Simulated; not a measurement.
# HgSe: equation of state with PBE

Crystal: HgSe.

```xyz
2
Lattice="0.0000 3.0390 3.0390 3.0390 0.0000 3.0390 3.0390 3.0390 0.0000" Properties=species:S:1:pos:R:3 pbc="T T T"
Hg    0.0000    0.0000    0.0000
Se    4.5585    4.5585    4.5585
```

- Program: an electronic-structure code
- Task: equation of state
- Functional: PBE
- Potentials or basis: PseudoDojo standard
- Cutoff: 1170 eV
- Density cutoff: 4680 eV
- k mesh: 8 × 8 × 8
- Occupations: fermi-dirac, width 0.05 eV
- Spin: no spin polarisation

- Equilibrium volume: 30.62 Å³/atom (rough: see the caveat)
- Bulk modulus: 43 GPa (rough)

Energy against volume, from the lowest point:
```tsv
volume (Å³/atom)	energy (meV/atom)
26.383	102.34
26.944	72.89
27.505	49.14
28.067	30.49
28.628	16.39
29.189	6.37
29.751	0.00
```

All runs of the series together: 88 s on 2 threads of Intel(R) Xeon(R) Processor @ 2.50GHz (Skylake/Cascade Lake), on a shared host.

Caveat: the minimum lies near or beyond the end of the volumes run. The run has no spin-orbit coupling, so splittings on Hg are missing.
